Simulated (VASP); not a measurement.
# CsBr (Pm-3m) in VASP: notebook

Runs on CsBr. Level: PBE. Tasks: single point.

Program: VASP 6.6.1. These are calculated values, not measurements. Logs are shortened: lines on timing, memory, paths and dates and some standing lists are left out, and cuts for length are marked.

## (1) The structure

Symmetry: Pm-3m, No. 221, cubic system. The conventional cell has a = 4.326 Å, b = 4.326 Å, c = 4.326 Å, α = 90.00°, β = 90.00°, γ = 90.00°. Cs (site symmetry m-3m) is surrounded by 8 Br at 3.75 Å. Around Br (site symmetry m-3m) lie 8 Cs at 3.75 Å.

The cell comes from a database or a generator and needn't be the stable form of this composition.

## (2) Single point, PBE

INCAR

```
PREC = Accurate ; ENCUT = 350
EDIFF = 1E-6 ; ISMEAR = 0
SIGMA = 0.05 ; LREAL = False
LASPH = True ; NELM = 100
ALGO = Normal ; ISIF = 2
LWAVE = False ; LCHARG = False
GGA = PE ; NBANDS = 15
ADDGRID = False
```

KPOINTS

```
regular mesh
0
Gamma
  4 4 4
```

POSCAR

```
CsBr
1.0
    4.3256222200      0.0000000000      0.0000000000
    0.0000000000      4.3256222200      0.0000000000
    0.0000000000      0.0000000000      4.3256222200
Cs Br
1 1
Direct
    0.0000000000      0.0000000000      0.0000000000
    0.5000000000      0.5000000000      0.5000000000
```

Potentials or basis: VASP PAW PBE potentials, release 64 (Cs_sv, Br).

Run with:

```bash
$ cat potpaw_PBE.64/Cs_sv/POTCAR potpaw_PBE.64/Br/POTCAR > POTCAR
$ mpirun -np 1 vasp_std > vasp.out
```

OUTCAR:

```text
PREC = Accurate
   ENCUT = 350
   EDIFF = 1E-6
   ISMEAR = 0
   LREAL = False
   LASPH = True
   NELM = 100
   ISIF = 2
   GGA = PE

 Found     10 irreducible k-points:

 Following reciprocal coordinates:
            Coordinates               Weight
  0.000000  0.000000  0.000000      1.000000
  0.250000  0.000000  0.000000      6.000000
  0.500000  0.000000  0.000000      3.000000
  0.250000  0.250000  0.000000     12.000000
  0.500000  0.250000  0.000000     12.000000
  0.500000  0.500000  0.000000      3.000000
   k-points           NKPTS =     10   k-points in BZ     NKDIM =     10   number of bands    NBANDS=     15
   number of dos      NEDOS =    301   number of ions     NIONS =      2
   total plane-waves  NPLWV =  21952
   dimension x,y,z NGX =    28 NGY =   28 NGZ =   28
   dimension x,y,z NGXF=    56 NGYF=   56 NGZF=   56
   ions per type =               1   1
   NGX,Y,Z   is equivalent  to a cutoff of  10.76, 10.76, 10.76 a.u.
   NGXF,Y,Z  is equivalent  to a cutoff of  21.52, 21.52, 21.52 a.u.
 SYSTEM =  unknown system
   PREC   = accura    normal or accurate (medium, high low for compatibility)
   ISTART =      0    job   : 0-new  1-cont  2-samecut
   ICHARG =      2    charge: 1-file 2-atom 10-const
   ISPIN  =      1    spin polarized calculation?
   LNONCOLLINEAR =      F non collinear calculations
   LSORBIT =      F    spin-orbit coupling
   LASPH  =      T    aspherical Exc in radial PAW
   ENCUT  =  350.0 eV  25.72 Ry    5.07 a.u.   6.60  6.60  6.60*2*pi/ulx,y,z
   NELM   =    100;   NELMIN=  2; NELMDL= -5     # of ELM steps
   EDIFF  = 0.1E-05   stopping-criterion for ELM
   LREAL  =      F    real-space projection
   EDIFFG = 0.1E-04   stopping-criterion for IOM
   NSW    =      0    number of steps for IOM
   IBRION =     -1    ionic relax: 0-MD 1-quasi-New 2-CG
   NFREE  =      0    steps in history (QN), initial steepest desc. (CG)
   ISIF   =      2    stress and relaxation
   ISYM   =      2    0-nonsym 1-usesym 2-fastsym
   POTIM  = 0.5000    time-step for ionic-motion
   TEBEG  =    0.0;   TEEND  =   0.0 temperature during run
   PSTRESS=    0.0 pullay stress
   NELECT =      16.0000    total number of electrons
   NUPDOWN=      -1.0000    fix difference up-down
   EMIN   =  10.00;   EMAX   =-10.00  energy-range for DOS
   EFERMI =   0.00;   METHOD = LEGACY
   ISMEAR =     0;   SIGMA  =   0.05  broadening in eV -4-tet -1-fermi 0-gaus
   EFERMI_NEDOS =   21; number of points for ismear=-14 and -15
   IALGO  =     38    algorithm
   IMIX   =      4    mixing-type and parameters
     AMIX     =   0.40;   BMIX     =  1.00
     AMIX_MAG =   1.60;   BMIX_MAG =  1.00
  volume/ion in A,a.u.               =      40.47       273.09
  Fermi-wavevector in a.u.,A,eV,Ry     =   0.953673  1.802181 12.374397  0.909493
  Thomas-Fermi vector in A             =   2.082350
   LORBIT       =      0    0 simple, 1 ext, 2 COOP (PROOUT), +10 PAW based schemes
   GGA     = PE    functional components
   LHFCALC =     F    Hartree Fock is set to
   AEXX    =    0.0000 exact exchange contribution
   IVDW    =     0    specifies the selected vdW correction
   LEPSILON=     F    determine dielectric tensor
   LRPA    =     F    only Hartree local field effects (RPA)
 non-spin polarized calculation
 Gauss-broadening in eV      SIGMA  =   0.05
  energy-cutoff  :      350.00
  volume of cell :       80.94
 maximum number of plane-waves:      1228
 NGX is ok and might be reduce to    28
   NGX = 13   NGY = 13   NGZ = 13

 number of electron      16.0000003 magnetization

 Free energy of the ion-electron system (eV)
  ---------------------------------------------------
  ext. energy  EPLUGINS =         0.00000000
  ---------------------------------------------------
  free energy    TOTEN  =        -6.01517438 eV

  energy without entropy =       -6.01517438  energy(sigma->0) =       -6.01517438

 E-fermi :  -0.1598     XC(G=0):  -7.9526

 val. band max:       -0.4274111121   @ k =   0.5000   0.5000   0.0000
 cond. band min:       3.9783464922   @ k =   0.0000   0.0000   0.0000
 fundamental gap:      4.4057576043
 Fermi energy:        -0.1597570317

 k-point     1 :       0.0000    0.0000    0.0000
  band No.  band energies     occupation
      1     -20.2493      2.00000
      2     -12.7664      2.00000
      3      -6.8551      2.00000
      4      -6.8551      2.00000
      5      -6.8551      2.00000
      6      -0.4373      2.00000
      7      -0.4373      2.00000
      8      -0.4373      2.00000
      9       3.9783      0.00000
     10       4.5068      0.00000
     11       4.5068      0.00000
     12       8.6024      0.00000
     13       8.6024      0.00000
     14       8.6024      0.00000
     15      11.5536      0.00000

 k-point     2 :       0.2500    0.0000    0.0000
  band No.  band energies     occupation
      1     -20.2256      2.00000
      2     -12.7712      2.00000
      3      -7.0480      2.00000
      4      -6.8080      2.00000
      5      -6.8080      2.00000
      6      -1.1565      2.00000
      7      -0.5300      2.00000
      8      -0.5300      2.00000
      9       4.8837      0.00000
     10       5.2473      0.00000
     11       5.7126      0.00000
     12       8.3679      0.00000
     13       8.3679      0.00000
     14       8.8928      0.00000
     15       9.3718      0.00000

 k-point     3 :       0.5000    0.0000    0.0000
  band No.  band energies     occupation
      1     -20.2016      2.00000
      2     -12.7780      2.00000
      3      -7.2187      2.00000
      4      -6.7594      2.00000
      5      -6.7594      2.00000
      6      -1.7024      2.00000
      7      -0.6269      2.00000
      8      -0.6269      2.00000
      9       5.4840      0.00000
     10       6.7398      0.00000
     11       7.1801      0.00000
     12       7.8956      0.00000
     13       8.3475      0.00000
     14       8.3475      0.00000
     15       9.2890      0.00000

 k-point     4 :       0.2500    0.2500    0.0000
  band No.  band energies     occupation
      1     -20.2035      2.00000
      2     -12.7477      2.00000
      3      -7.1381      2.00000
      4      -7.0028      2.00000
      5      -6.7692      2.00000
      6      -1.1804      2.00000
      7      -0.7711      2.00000
      8      -0.5282      2.00000
      9       5.2912      0.00000
     10       5.6331      0.00000
     11       6.4962      0.00000
     12       7.4968      0.00000
     13       8.0751      0.00000
     14       8.6036      0.00000
     15       9.8315      0.00000

 k-point     5 :       0.5000    0.2500    0.0000
  band No.  band energies     occupation
      1     -20.1811      2.00000
      2     -12.7248      2.00000
      3      -7.3060      2.00000
      4      -7.0992      2.00000
      5      -6.7296      2.00000
      6      -1.3414      2.00000
      7      -0.8369      2.00000
      8      -0.5305      2.00000
      9       5.3837      0.00000
     10       5.8186      0.00000
     11       7.3913      0.00000
     12       7.4374      0.00000
     13       7.5573      0.00000
     14       9.0000      0.00000
     15      10.1677      0.00000

 k-point     6 :       0.5000    0.5000    0.0000
  band No.  band energies     occupation
      1     -20.1604      2.00000
      2     -12.6696      2.00000
      3      -7.3986      2.00000
      4      -7.3986      2.00000
      5      -6.6993      2.00000
      6      -0.9998      2.00000
      7      -0.9998      2.00000
      8      -0.4274      2.00000
      9       4.8144      0.00000
     10       5.0485      0.00000
     11       6.7709      0.00000
     12       6.7709      0.00000
     13      10.4942      0.00000
     14      10.4942      0.00000
     15      10.5462      0.00000

 [... further k-points ...]

------------------------ aborting loop because EDIFF is reached ----------------------------------------

  FORCE on cell =-STRESS in cart. coord.  units (eV):
  Direction    XX          YY          ZZ          XY          YZ          ZX
  --------------------------------------------------------------------------------------
  -------------------------------------------------------------------------------------
  Total        0.3143943      0.3143943      0.3143943      0.0000000      0.0000000     -0.0000000
  in kB        6.2235694      6.2235694      6.2235694      0.0000000      0.0000000     -0.0000000
  external PRESSURE =       6.2235694 kB  Pullay stress =       0.0000000 kB

 VOLUME and BASIS-vectors are now :
 -----------------------------------------------------------------------------
  energy-cutoff  :      350.00
  volume of cell :       80.94
      direct lattice vectors                 reciprocal lattice vectors
     4.325622220  0.000000000  0.000000000     0.231180614  0.000000000  0.000000000
     0.000000000  4.325622220  0.000000000     0.000000000  0.231180614  0.000000000
     0.000000000  0.000000000  4.325622220     0.000000000  0.000000000  0.231180614

 POSITION                                       TOTAL-FORCE (eV/Angst)
 -----------------------------------------------------------------------------------
      0.00000      0.00000      0.00000         0.000000      0.000000      0.000000
      2.16281      2.16281      2.16281         0.000000      0.000000      0.000000
 -----------------------------------------------------------------------------------
    total drift:                                0.000000      0.000000      0.000000

  FREE ENERGIE OF THE ION-ELECTRON SYSTEM (eV)
  ---------------------------------------------------
  free  energy   TOTEN  =        -6.0151743815 eV

  energy  without entropy=       -6.0151743815  energy(sigma->0) =       -6.01517438
```

It took 10 s on 1 thread of AMD EPYC 7R43 (Zen 3), shared host; peak memory 0.11 GiB.

These settings aren't checked as converged: the numbers below hold their error.

What came out:

```
Free energy            : -6.0152 eV
Pressure               : 0.6 GPa
Band gap on the k mesh : 4.41 eV, indirect (least direct gap 4.42 eV)
```

Caveat: spin-orbit coupling is left out, which moves the levels of the heavy elements.

## (3) Single point, PBE

INCAR: that of step 2 with these lines changed.

```diff
@@ -1,2 +1,2 @@
-PREC = Accurate ; ENCUT = 350
+PREC = Accurate ; ENCUT = 400
 EDIFF = 1E-6 ; ISMEAR = 0
```

KPOINTS is that of step 2.

POSCAR is that of step 2.

Potentials or basis: VASP PAW PBE potentials, release 64 (Cs_sv, Br).

Run with:

```bash
$ cat potpaw_PBE.64/Cs_sv/POTCAR potpaw_PBE.64/Br/POTCAR > POTCAR
$ mpirun -np 1 vasp_std > vasp.out
```

Wall time 11 s (1 thread of AMD EPYC 7R43 (Zen 3), shared host); peak memory 0.12 GiB.

These settings aren't checked as converged: the numbers below hold their error.

Results:

```
Free energy            : -6.0152 eV
Pressure               : 0.6 GPa
Band gap on the k mesh : 4.41 eV, indirect (least direct gap 4.42 eV)
```

Caveat: spin-orbit coupling is left out, which moves the levels of the heavy elements.

## (4) Single point, PBE

INCAR: that of step 3 with these lines changed.

```diff
@@ -2,3 +2,3 @@
 EDIFF = 1E-6 ; ISMEAR = 0
-SIGMA = 0.05 ; LREAL = False
+SIGMA = 0.5 ; LREAL = False
 LASPH = True ; NELM = 100
```

KPOINTS is that of step 3.

POSCAR is that of step 3.

Potentials or basis: VASP PAW PBE potentials, release 64 (Cs_sv, Br).

Run with:

```bash
$ cat potpaw_PBE.64/Cs_sv/POTCAR potpaw_PBE.64/Br/POTCAR > POTCAR
$ mpirun -np 1 vasp_std > vasp.out
```

OUTCAR:

```text
PREC = Accurate
   ENCUT = 400
   EDIFF = 1E-6
   ISMEAR = 0
   LREAL = False
   LASPH = True
   NELM = 100
   ISIF = 2
   GGA = PE

 Found     10 irreducible k-points:

 Following reciprocal coordinates:
            Coordinates               Weight
  0.000000  0.000000  0.000000      1.000000
  0.250000  0.000000  0.000000      6.000000
  0.500000  0.000000  0.000000      3.000000
  0.250000  0.250000  0.000000     12.000000
  0.500000  0.250000  0.000000     12.000000
[... 186 lines left out ...]

  FORCE on cell =-STRESS in cart. coord.  units (eV):
  Direction    XX          YY          ZZ          XY          YZ          ZX
  --------------------------------------------------------------------------------------
  -------------------------------------------------------------------------------------
  Total        0.3193811      0.3193811      0.3193811     -0.0000000      0.0000000     -0.0000000
  in kB        6.3222854      6.3222854      6.3222854     -0.0000000      0.0000000     -0.0000000
  external PRESSURE =       6.3222854 kB  Pullay stress =       0.0000000 kB

 VOLUME and BASIS-vectors are now :
 -----------------------------------------------------------------------------
  energy-cutoff  :      400.00
  volume of cell :       80.94
      direct lattice vectors                 reciprocal lattice vectors
     4.325622220  0.000000000  0.000000000     0.231180614  0.000000000  0.000000000
     0.000000000  4.325622220  0.000000000     0.000000000  0.231180614  0.000000000
     0.000000000  0.000000000  4.325622220     0.000000000  0.000000000  0.231180614

 POSITION                                       TOTAL-FORCE (eV/Angst)
 -----------------------------------------------------------------------------------
      0.00000      0.00000      0.00000         0.000000      0.000000      0.000000
      2.16281      2.16281      2.16281         0.000000      0.000000      0.000000
 -----------------------------------------------------------------------------------
    total drift:                                0.000000      0.000000      0.000000

  FREE ENERGIE OF THE ION-ELECTRON SYSTEM (eV)
  ---------------------------------------------------
  free  energy   TOTEN  =        -6.0151831097 eV

  energy  without entropy=       -6.0151831096  energy(sigma->0) =       -6.01518311
```

OSZICAR:

```text
N       E                     dE             d eps       ncg     rms          rms(c)
DAV:   1     0.824473121523E+02    0.82447E+02   -0.55433E+03   300   0.734E+02
DAV:   2     0.138497901227E-01   -0.82433E+02   -0.75412E+02   460   0.142E+02
DAV:   3    -0.623698539689E+01   -0.62508E+01   -0.62305E+01   405   0.431E+01
DAV:   4    -0.628571366661E+01   -0.48728E-01   -0.48726E-01   321   0.474E+00
DAV:   5    -0.628597761504E+01   -0.26395E-03   -0.26394E-03   426   0.352E-01    0.180E+00
DAV:   6    -0.605036688202E+01    0.23561E+00   -0.21930E-01   356   0.244E+00    0.105E+00
DAV:   7    -0.601212108400E+01    0.38246E-01   -0.12302E-01   370   0.178E+00    0.619E-01
DAV:   8    -0.601528517173E+01   -0.31641E-02   -0.14201E-02   328   0.691E-01    0.127E-01
DAV:   9    -0.601506346254E+01    0.22171E-03   -0.13432E-03   377   0.186E-01    0.697E-02
DAV:  10    -0.601518052290E+01   -0.11706E-03   -0.22494E-04   356   0.944E-02    0.166E-02
DAV:  11    -0.601518410236E+01   -0.35795E-05   -0.24293E-05   335   0.283E-02    0.117E-02
DAV:  12    -0.601518310969E+01    0.99266E-06   -0.49234E-06   370   0.124E-02
   1 F= -.60151831E+01 E0= -.60151831E+01  d E =-.122151E-09
```

Run time: 13 s. Hardware: 1 thread of AMD EPYC 7R43 (Zen 3), shared host; peak memory 0.12 GiB.

The run converged, but some of its settings lie outside the range that counts as converged, so its numbers aren't taken as properties of the crystal.

What came out:

| Quantity | Value |
| --- | --- |
| Free energy | -6.0152 eV |
| Pressure | 0.6 GPa |
| Band gap on the k mesh | 4.41 eV, indirect (least direct gap 4.42 eV) |

Caveat: spin-orbit coupling is left out, which moves the levels of the heavy elements.
